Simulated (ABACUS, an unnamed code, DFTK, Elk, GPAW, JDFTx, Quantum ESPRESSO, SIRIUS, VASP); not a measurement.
## NaF: 10 runs at one level of theory

```
Na F
1.0
     0.00000    2.32000    2.32000
     2.32000    0.00000    2.32000
     2.32000    2.32000    0.00000
Na F
1 1
Direct
  0.00000 0.00000 0.00000
  0.50000 0.50000 0.50000
```

Alike in all runs: task equation of state; functional PBE; k mesh 10 × 10 × 10; occupations fermi-dirac, width 0.05 eV; no spin polarisation; no spin-orbit coupling.

```csv
program and potentials,plane-wave cutoff (eV),notes,equilibrium volume (Å³/atom),bulk modulus (GPa)
"SIRIUS, all-electron FP-LAPW, apw+lo standard",-,-,12.97,46.6
"Quantum ESPRESSO, SSSP 1.3 efficiency PBE",748,-,13.12,44.8
"DFTK, PseudoDojo SR PBE 0.4.1 standard (PBE)",1197,-,12.97,44.8
"JDFTx, PseudoDojo-SR-PBE-0.5-standard",1197,-,12.98,44.8
"GPAW, GPAW PAW data sets (gpaw-data 1.2.1)",800,-,12.99,47.2
"ABACUS, PseudoDojo NC SR 0.4.1 PBE standard, plane waves",1211,-,12.98,44.9
"unnamed code, all-electron LAPW, scalar-relativistic",-,-,12.99,44.7
"Elk, all-electron APW+lo, large basis",-,-,13.00,45.1
"VASP, PBE PAW files F, Na_pv, 520 eV",520,-,?,?
"unnamed code, unnamed-code PAW (earlier soft set)",420,-,12.99,44.9
```

Problem. Estimate from the other rows what the run with VASP, PBE PAW files F, Na_pv, 520 eV gave.

Solution. Equilibrium volume 13.02 Å³/atom; bulk modulus 45.4 GPa. The other rows, which needn't bracket it: equilibrium volume 12.97 to 13.12; bulk modulus 44.7 to 47.2.

Run times: PBE equation of state in the unnamed code (2 runs), 6.7 to 37 s each on one thread. The hosts were shared, so the times are rough. The unnamed code was a development build. Quantum ESPRESSO was version 7.5.
